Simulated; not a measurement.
## What is wrong with this input? (Te)

Intended: Te, PBE, plane waves and PAW. The input:

```yaml
crystal:
  lattice:
    - [4.4469268669, 0.0, 0.0]
    - [-2.2234634334, 3.8511516355, 0.0]
    - [0.0, 0.0, 5.91492]
  atoms:
    - { symbol: Te, position: [0.269, 0.0, 0.1666666667] }
    - { symbol: Te, position: [0.0, 0.269, 0.8333333333] }
    - { symbol: Te, position: [0.731, 0.731, 0.5] }
basis:
  ecutwfc: 420
kpoints:
  mp_grid: { grid: [9, 9, 6] }
hamiltonian:
  xc: pbe
scf:
  occupations: { method: gaussian, width: 0.01 }
output:
  forces: true
  stress: true
  eigenvalues: true
magnetization:
  spin_orbit: true
```

From the log:

```text
Error: inconsistent input (magnetization.spin_orbit, magnetization.noncollinear): true requires noncollinear: true — spin–orbit coupling acts on 2-spinor wavefunctions; set both flags
```

Task: Which fault does the input hold?
A. Plain mixing at a large step in a long cell
B. A smearing wider than the gap allows
C. One k-point for a metal
D. Two atoms' positions swapped
E. Spin-orbit coupling without non-collinear spin

Result: E. The coupling acts on two-component spinors. The cure is the spin-orbit key removed, as no coupling was intended (to keep it, non-collinear spin must be switched on).

The change to the input:

```diff
-magnetization:
-  spin_orbit: true
```

The mended run converges, with a pressure of 1.69 GPa, a largest force of 0.175 eV/Å, a gap on the mesh of 0.19 eV.